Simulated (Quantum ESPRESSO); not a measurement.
Crystal: CuO.

```
Cu O
1.0
     2.34465   -1.71340    0.00000
     2.34465    1.71340    0.00000
    -0.86055    0.00000    5.05944
Cu O
2 2
Direct
  0.00320 0.49680 0.00000
  0.49680 0.00320 0.50000
  0.57140 0.40560 0.25370
  0.40560 0.57140 0.75370
```

| Item | Value |
| --- | --- |
| Program | Quantum ESPRESSO 7.5 |
| Task | single point |
| Functional | PBE |
| Potentials or basis | SSSP 1.3 efficiency PBE |
| Cutoff | 748 eV |
| Density cutoff | 5987 eV |
| k mesh | 10 × 10 × 5 |
| Occupations | fermi-dirac, width 0.05 eV |
| Spin | no spin polarisation |

On this cell: pressure 5.4 GPa; largest force 0.775 eV/Å; band gap on the k mesh none (metal or under the smearing width).

The same run follows on a disturbed copy (atoms moved at random, drawn with an rms of 0.05 Å):

```
Cu O
1.0
     2.34465   -1.71340    0.00000
     2.34465    1.71340    0.00000
    -0.86055    0.00000    5.05944
Cu O
2 2
Direct
  0.01210 0.48360 0.99524
  0.50514 0.00741 0.49728
  0.56592 0.41173 0.26099
  0.41055 0.57988 0.75814
```

What does the disturbed cell give?

The energy (extrapolated to zero smearing) moves by +16.4 meV/atom; pressure 6.5 GPa; largest force 1.308 eV/Å; band gap on the k mesh none (metal or under the smearing width).

Forces on the atoms (eV/Å):
```
Cu  -0.712  0.489  0.695
Cu  -0.906 -0.300  0.818
O    0.923  0.248 -0.893
O    0.694 -0.437 -0.620
```

Stress tensor (GPa, compression positive):
```
 6.85  0.33 -2.85
 0.33  6.68 -0.60
-2.85 -0.60  6.00
```

Caveats: the run has no spin polarisation; semilocal functionals often make such compounds metallic where correlation or magnetic order opens a gap, which also shifts bond lengths.

Of two timed runs behind this (PBE single point; inputs of 4 atoms), the shorter needed 62 s of wall time and the longer 1.8 min, on 2 MPI ranks of Arm Neoverse V1. Launch command of the longer: `OMP_NUM_THREADS=1 mpirun -n 2 pw.x -nk 2 -in pw.in > pw.out`. The hosts were shared with other jobs.
